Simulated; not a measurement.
## Rh on a mismatched substrate

Computed with an electronic-structure code, DFT PBE, scalar-relativistic, plane waves, PAW. Settings: 420 eV cutoff, 24×24×12 k-mesh, Gaussian smearing of 0.10 eV, no spin polarisation.

Starting point, cell and atoms relaxed:

```
Rh
1.0
     2.72479    0.00000    0.00000
    -1.36239    2.35974    0.00000
     0.00000    0.00000    4.38484
Rh
2
Cartesian
  1.3624 0.7866 3.2886
  0.0000 1.5732 1.0962
```

The a-b plane is strained alike in both directions, as on a substrate, while c and the atoms relax within the symmetry that the strain leaves. Stress is positive in compression; energies are free energies at the smearing used, per atom. In a metal the modulus and the response of c depend on the k mesh and the smearing, and in simple metals such as Al they can be off by tens of per cent.

```csv
strain (%),c (Å),σ in plane (GPa),ΔE (meV/atom)
-6.0,4.6089,39.96,179.03
-4.0,4.5359,22.72,71.14
-2.0,4.4616,9.65,15.61
+0.0,4.3848,-0.21,0.00
+2.0,4.3215,-8.14,15.84
+4.0,4.2500,-13.54,54.80
+6.0,4.1813,-17.54,110.38
```

Problem. Get the biaxial modulus twice, from the stresses and from the energies of the innermost pair.

Solution. From stress: M = −Δσ/Δε = (9.65 − (-8.14)) / 0.040 = 445 GPa. Two in-plane directions each store σε/2, so the energy density is Mε²: M = (mean ΔE)/(V ε²) = 15.73 meV / (14.097 Å³ × 0.020²) × 0.16022 GPa Å³/meV = 447 GPa. The two agree.

Problem. How well does Mε², with M from the stresses, predict the outermost points?

Solution. 140.9 meV predicted against 179.0 computed at -6.0 %; 140.9 meV predicted against 110.4 computed at +6.0 %. Compression costs more than stretching, the usual sign of bonds that stiffen as they shorten.

Problem. How does c respond, and up to what thickness can a film with 1 % or 2 % misfit stay coherent on a thick substrate?

Solution. c answers with ε_c = −0.80 ε. In an isotropic solid that ratio is 2ν/(1 − ν), so ν = r/(2 + r) = 0.29. A film of thickness h stores Mε²h per area, 44.5 mJ/m² per nm at 1 %. The Matthews–Blakeslee balance for pure edge misfit dislocations, h = b/(8πf(1 + ν)) × (ln(h/b) + 1), with b taken as the in-plane vector a = 2.72 Å, solved by iteration, gives 2.8 nm at f = 1 % and 0.9 nm at 2 %. This is an isotropic estimate in which the moduli cancel; the real Burgers vector, glide system, anisotropy and slow kinetics can shift it by a factor of a few, mostly upward.

This form isn't the element's structure at ambient conditions.

Wall times with 2 atoms in the input, where recorded: PBE single point, 14 s on one thread of Arm Neoverse N1; PBE cell relaxation (6 runs), 63 to 89 s each on one thread of Intel Xeon Platinum 8259CL (Skylake/Cascade Lake). Launch command of the longest: `dft run input.yaml --threads 1 --pin off --max-ram 2560MiB --backend cpu --events-out ev --progress --plain --runs-dir out`. This isn't a like-for-like benchmark. The hosts were shared, and the program was a development build.
